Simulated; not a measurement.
## HfSeS: clamped-ion strain scan

These are results of an electronic-structure code, DFT LDA, scalar-relativistic, plane waves, PAW, not measurements. The runs took a 420 eV cutoff, a Γ-centred 9×9×6 mesh and Gaussian smearing (0.05 eV). Spin–orbit coupling is left out, which matters for the heavy elements here. No spin polarisation. Energies are free energies at this smearing, counted from the undisturbed cell; pressure is positive in compression.

Zero of the scan (as given, not relaxed at this level; it stands at -3.7 GPa, and it needn't be the usual structure):

```
Hf Se S
1.0
     3.70204    0.00000    0.00000
    -1.85102    3.20606    0.00000
     0.00000    0.00000    6.28316
Hf Se S
1 1 1
Direct
  0.66667 0.33333 0.98812
  0.00000 0.00000 0.24248
  0.33333 0.66667 0.76939
```

The cell is strained by ε times the Voigt pattern (0, 0, 1, 0, 0, 0) (xx, yy, zz, yz, xz, xy; engineering shear) with fractional coordinates fixed.

| ε | ΔE (meV/atom) | stress summed along the pattern (GPa, tension positive) | pressure (GPa) | gap on the mesh (eV) |
| --- | --- | --- | --- | --- |
| -0.1500 | 145.4 | -16.23 | 11.4 | 0.76 |
| -0.0750 | 18.1 | -5.97 | 2.5 | 0.82 |
| 0.0000 | 0.0 | 2.63 | -3.7 | 0.67 |
| 0.0375 | 26.5 | 6.44 | -6.2 | 0.52 |
| 0.1125 | 141.9 | 13.21 | -9.9 | 0.25 |
| 0.1500 | 227.5 | 16.16 | -11.3 | 0.11 |

Cost: 6 of the runs behind this (LDA single point; inputs of 3 atoms) needed 12 to 15 s of wall time each (median 14 s), on one thread (processor not recorded). Launch command: `dft run input.yaml --threads 1 --pin off --max-ram 1228MiB --backend cpu --events-out ev --progress --plain --runs-dir out`. The program was a development build.
